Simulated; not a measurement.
A relaxation computed with an electronic-structure code, from input to last step.

```yaml
crystal:
  lattice:
    - [1.7283849806, 0.9978835338, 5.4556311707]
    - [-1.7283849806, 0.9978835338, 5.4556311707]
    - [0.0, -1.9957670676, 5.4556311707]
  atoms:
    - { symbol: Zn, position: [0.0, 0.0, 0.0] }
    - { symbol: Cl, position: [0.2504354297, 0.2504354297, 0.2504354297] }
    - { symbol: Cl, position: [0.7495645703, 0.7495645703, 0.7495645703] }
basis:
  ecutwfc: 420
kpoints:
  mp_grid: { grid: [9, 9, 9] }
hamiltonian:
  xc: pbe
  dispersion: d3bj
scf:
  occupations: { method: gaussian, width: 0.02 }
output:
  forces: true
  stress: true
  eigenvalues: true
relax:
  adjacent_minimum: "off"
  f_tol: 0.01
  max_steps: 30
  cell: { stress_tol: 0.1, fix: [volume] }
```

```bash
dft run input.yaml --threads 1 --pin off --max-ram 2560MiB --backend cpu --events-out ev --progress --plain --runs-dir out
```

All numbers below come from an electronic-structure code, DFT PBE+D3(BJ), scalar-relativistic, plane waves, PAW.

The volume is held at 0.88 times that of the relaxed cell.

Of 4 frames 3 are shown, positions in Å and forces in eV/Å; the SCF threshold varies from step to step. Steps run on the plane waves of an earlier cell, with a Pulay correction in the pressure. The basis is chosen afresh for the last frame, the zero of the energies, and at times for earlier ones too; energy and pressure step there, also at an unchanged geometry.

```xyz
3
Lattice="1.7284 0.9979 5.4556 -1.7284 0.9979 5.4556 0.0000 -1.9958 5.4556" Properties=species:S:1:pos:R:3:forces:R:3 pbc="T T T" step=1 free_energy_over_end_meV_per_atom=1.93 pressure_GPa=5.59
Zn    0.0000    0.0000    0.0000    0.0000    0.0000    0.0000
Cl    0.0000    0.0000    4.0988    0.0000    0.0000   -0.2352
Cl    0.0000    0.0000   12.2680    0.0000    0.0000    0.2352
3
Lattice="1.7331 1.0006 5.4259 -1.7331 1.0006 5.4259 0.0000 -2.0012 5.4259" Properties=species:S:1:pos:R:3:forces:R:3 pbc="T T T" step=2 free_energy_over_end_meV_per_atom=0.01 pressure_GPa=4.58
Zn    0.0000    0.0000    0.0000    0.0000    0.0000    0.0000
Cl    0.0000    0.0000    4.0518    0.0000    0.0000    0.0150
Cl    0.0000    0.0000   12.2258    0.0000    0.0000   -0.0150
3
Lattice="1.7340 1.0011 5.4206 -1.7340 1.0011 5.4206 0.0000 -2.0022 5.4206" Properties=species:S:1:pos:R:3:forces:R:3 pbc="T T T" step=4 free_energy_over_end_meV_per_atom=0.00 pressure_GPa=4.62
Zn    0.0000    0.0000    0.0000    0.0000    0.0000    0.0000
Cl    0.0000    0.0000    4.0490    0.0000    0.0000    0.0008
Cl    0.0000    0.0000   12.2130    0.0000    0.0000   -0.0008
```

Time: 20 s on 1 thread of Arm Neoverse V1 (shared host), peak memory 0.37 GiB.